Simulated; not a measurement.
All cells below were computed with PBEsol (plane-wave PAW, no spin polarisation, atoms fixed as given).

Problem. Which of them gave these results: no gap, pressure -0.4 GPa, largest force 0.09 eV/Å, largest positive Bader charge +1.26 e?
A.
Sr2CdPt2 (420 eV, 8×8×8 mesh on the cell that ran, as a rule the primitive one, fermi-dirac 0.1 eV)
Space group Immm (No. 71). a = 4.523 Å, b = 5.887 Å, c = 9.113 Å, α = 90.00°, β = 90.00°, γ = 90.00°
```csv
atom,site,symmetry,x,y,z
Pt,4h,m2m,0.5000,0.7303,0.0000
Cd,2a,mmm,0.0000,0.0000,0.0000
Sr,4j,mm2,0.0000,0.5000,0.1999
```
B.
WCl6 (420 eV, 6×6×6 mesh on the cell that ran, as a rule the primitive one, cold 0.0321 eV)
Space group R-3:H (No. 148). a = 6.073 Å, b = 6.073 Å, c = 16.638 Å, α = 90.00°, β = 90.00°, γ = 120.00°
| atom | site | symmetry | x | y | z |
| --- | --- | --- | --- | --- | --- |
| W | 3a | -3. | 0.0000 | 0.0000 | 0.0000 |
| Cl | 18f | 1 | 0.2950 | 0.2950 | 0.0800 |
C.
PaCl4 (420 eV, 6×6×6 mesh on the cell that ran, as a rule the primitive one, fermi-dirac 0.1 eV)
Space group I4_1/amd:1 (No. 141). a = 8.554 Å, b = 8.554 Å, c = 7.713 Å, α = 90.00°, β = 90.00°, γ = 90.00°
```
atom  site  symmetry       x       y       z
  Cl   16h       .m.  0.5000  0.8070  0.4290
  Pa    4a      -4m2  0.5000  0.5000  0.5000
```

Solution. A. The others gave PaCl4: no gap, -3.5 GPa; WCl6: gap 1.79 eV, 5.6 GPa.

Origins: PaCl4, a known structure type with other elements, at an estimated volume; Sr2CdPt2, a database entry at a rescaled volume; WCl6, a database entry at a rescaled volume. Caveats for one or more cells: many states at the Fermi level without spin polarisation, so a magnetic state may lie lower; the Fermi level lies in a narrow band between gaps, which spin or distortion may split; no spin-orbit coupling, which can shift this gap by tenths of an eV.

Cost: 3 timed runs behind this (inputs of 5 to 10 atoms) took 65 to 88 s of wall time each, on one thread (processor not recorded). The program was a development build.
